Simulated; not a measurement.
**Cu4SnP10 — 63Cu NMR of the central transition**

Cell: a computed structure from the Materials Project (it need not be an observed phase), atoms as given.

Space group R3m:H (No. 160); a = 7.2565, c = 17.7296 Å, γ = 120.00°.

```
site  Wyckoff  site symmetry       x       y       z
 Cu1       3a             3m  0.0000  0.0000  0.0007
 Cu2       9b             .m  0.3351  0.1676  0.5397
  Sn       3a             3m  0.0000  0.0000  0.4274
  P6       9b             .m  0.1630  0.3261  0.8323
  P8       3a             3m  0.0000  0.0000  0.8734
  P9       9b             .m  0.1643  0.3287  0.7097
 P10       9b             .m  0.3229  0.1614  0.6660
```

One atom of each set is listed; the run and its k-mesh use a cell of 15 atoms with edges of 7.24, 7.24, 7.24 Å.

Computed with an electronic-structure code: DFT, PBE, plane waves and PAW, scalar-relativistic, 420 eV cutoff, Γ-centred 6×6×6 k-points, Fermi–Dirac smearing 0.05 eV.

63Cu has I = 3/2 and Q = -220.0 mb (Pyykkö 2018); at 35.2 T its Larmor frequency is ν₀ = 397.8 MHz. Only the quadrupole interaction is simulated: positions count from each site's isotropic chemical shift, and shift anisotropy, dipolar and J coupling are left out, though they dominate static lines narrower than about 10 kHz.

Problem. Simulate the second-order pattern (static powder, Gaussian broadening 20 kHz) of site Cu2 (3 P at 2.23–2.24 Å; also 1 Sn at 2.90 Å).

Solution. The calculation gives C_Q = -33.6 MHz and η = 0.27, so ν_Q = 16.8 MHz and the centre of gravity lies at -182 ppm (-72.5 kHz).

```
offset (kHz)  height
      -324.6       0
      -302.6      19
      -280.5      49
      -258.4      55
      -236.3      60
      -214.3      68
      -192.2      84
      -170.1     100
      -148.1      78
      -126.0      67
      -103.9      61
       -81.9      58
       -59.8      56
       -37.7      56
       -15.6      55
         6.4      49
        28.5      46
        50.6      51
        72.6      60
        94.7      83
       116.8      89
       138.8      55
       160.9      19
       183.0       0
```

At Cu2 V_zz stands upright on the plane through its three neighbours (within 3°).

Semilocal functionals underestimate gradients at Cu(I) with two or three neighbours, in Cu₂O by a fifth to nearly a half. With a gap of 0.3 eV under a smearing of 0.05 eV the band edges are partly filled, so small gradients can hang on the smearing and the k-mesh.

Time and hardware: the run behind this (15 atoms in its input) took 2.3 min of wall time on one thread of Arm Neoverse V1. Launch command: `dft run input.yaml --threads 1 --pin off --max-ram 2560MiB --backend cpu --events-out ev --progress --plain --runs-dir out`. The host was shared with other jobs. The program was a development build.
